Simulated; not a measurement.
## What DFT gives for Ti5Te4

```
Te Ti
1.0
     0.00000    0.00000    3.78331
     5.09723   -5.09723    1.89165
     5.09723    5.09723   -1.89165
Te Ti
4 5
Direct
  0.27970 0.77920 0.33860
  0.05890 0.66140 0.77920
  0.72030 0.22080 0.66140
  0.94110 0.33860 0.22080
  0.00000 0.00000 0.00000
  0.37520 0.93920 0.68960
  0.31440 0.31040 0.93920
  0.62480 0.06080 0.31040
  0.68560 0.68960 0.06080
```

Method: PBE, no spin polarisation; PAW, plane waves to 420 eV, 7×7×7 Γ-centred mesh, gaussian occupations (width 0.0178 eV), atoms fixed.

- Stress: The pressure is -0.6 GPa (compression positive), so with the atoms held at these fractions the cell would first shrink. The principal stresses -1.5, -0.1, -0.1 GPa differ, so its shape would change too.
- Forces: The largest is on Ti6 (and as large on other atoms): 0.22 eV/Å, components (-0.02, 0.22, 0.00). It makes 105° with the line to a nearest neighbour, Te1 at 2.78 Å.
- Electronic structure: It is a metal, with about 8.2 states/eV a cell as the mean within 0.25 eV of the Fermi level, mostly Ti d (89 %).
- Contacts: Te–Ti at 2.78 Å: least valence density 0.28 e/Å³ and ELF 0.16 there. Ti–Ti at 2.96 Å: least valence density 0.19 e/Å³ and ELF 0.30 there. Both are smooth PAW fields, read partly inside the augmentation spheres.

Origin: a database entry at a rescaled volume.

Timing: the run behind this (9 atoms in its input) needed 2.5 min of wall time on one thread (processor not recorded). The program was a development build.
